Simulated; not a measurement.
MnO: the effect of functional

Crystal: MnO.

```
Mn O
1.0
     0.00000    2.23864    2.23864
     2.23864    0.00000    2.23864
     2.23864    2.23864    0.00000
Mn O
1 1
Cartesian
  0.0000 0.0000 0.0000
  2.2386 2.2386 2.2386
```

The cell is a database's computed one.

The cell isn't the ideal one: volume scaled by 1.02.

Alike in all runs:

- Program: an electronic-structure code
- Task: single point
- Potentials or basis: all-electron LAPW, scalar-relativistic
- Basis error allowed: 0.001 eV/atom
- k mesh: 10 × 10 × 10
- Occupations: fermi-dirac, width 0.05 eV
- Spin: collinear spin, ferromagnetic start
- Starting moments: [4.0, 0.0] μB

```csv
functional,cutoff,pressure (GPa),moment (μB)
LDA,319 eV (chosen from the basis error),?,?
PBEsol,319 eV (chosen from the basis error),-9.2,4.80
r2SCAN,320 eV (chosen from the basis error),-3.1,5.00
```

What does the run with functional LDA give?

Pressure -17.7 GPa; moment 4.67 μB.

Caveats: a cell with one magnetic atom can't hold antiferromagnetic order, which such compounds often take.

Runs at the PBE level aren't shown here.

Wall time of the runs with 2 atoms in the input: PBEsol single point, 7.8 s; LDA single point, 8.1 s; r2SCAN single point, 16 s. They ran on 2 threads of Intel Xeon at 2.6 GHz (Ice Lake). This isn't a like-for-like benchmark. The hosts were shared with other jobs. The program was a development build.
